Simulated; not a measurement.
# Band structure of PaO

```xyz
2
Lattice="0.0000 2.4613 2.4613 2.4613 0.0000 2.4613 2.4613 2.4613 0.0000" Properties=species:S:1:pos:R:3 pbc="T T T"
Pa    2.4613    2.4613    2.4613
O     0.0000    0.0000    0.0000
```

Atoms are numbered in the order listed.

Conventional cell: a = 4.923 Å, b = 4.923 Å, c = 4.923 Å, α = 90.00°, β = 90.00°, γ = 90.00°. Around Pa (atom 1) lie 6 O at 2.46 Å. O (atom 2) is surrounded by 6 Pa at 2.46 Å.

The cell is COD entry 1537781, as deposited and not checked against the literature; nothing was relaxed.

Semilocal functionals without a Hubbard term describe localised f shells poorly; where the shell is localised, the real material differs.

All numbers below come from an electronic-structure code, DFT, PBE, all-electron LAPW, Dirac equation with spin-orbit coupling.

Settings: a Γ-centred 11×11×11 k mesh, Fermi–Dirac smearing of 0.01 eV, basis error target 0.25 meV/atom, no spin polarisation.

Points in fractions of the reciprocal vectors of this cell: Γ (0, 0, 0), X (0.5, 0, 0.5), U (0.625, 0.25, 0.625), K (0.375, 0.375, 0.75), L (0.5, 0.5, 0.5), W (0.5, 0.25, 0.75). The path joins them by straight lines in the order Γ–X–U–K–Γ–L–W–X; legs that retrace an earlier one aren't tabulated. Energies are in eV from the Fermi level.

List the levels at Γ between -8 and 2 eV.

-6.59 (×2), -6.21 (×4), -1.01 (×2), -0.90 (×2), -0.11 (×4), 0.29 (×2), 1.59 (×4), 1.71 (×2).

List the levels at U between -8 and 2 eV.

-6.95 (×2), -6.33 (×2), -4.91 (×2), -2.18 (×2), 0.09 (×2), 0.16 (×2), 0.73 (×2), 1.06 (×2), 1.42 (×2), 1.75 (×2).

List the levels at K between -8 and 2 eV.

-6.95 (×2), -6.33 (×2), -4.91 (×2), -2.18 (×2), 0.09 (×2), 0.16 (×2), 0.73 (×2), 1.06 (×2), 1.42 (×2), 1.75 (×2).

What is the band gap?

none: bands cross the Fermi level, a metal.

The run behind this (2 atoms in its input) took 5 min of wall time on one thread (processor not recorded). The program was a development build.
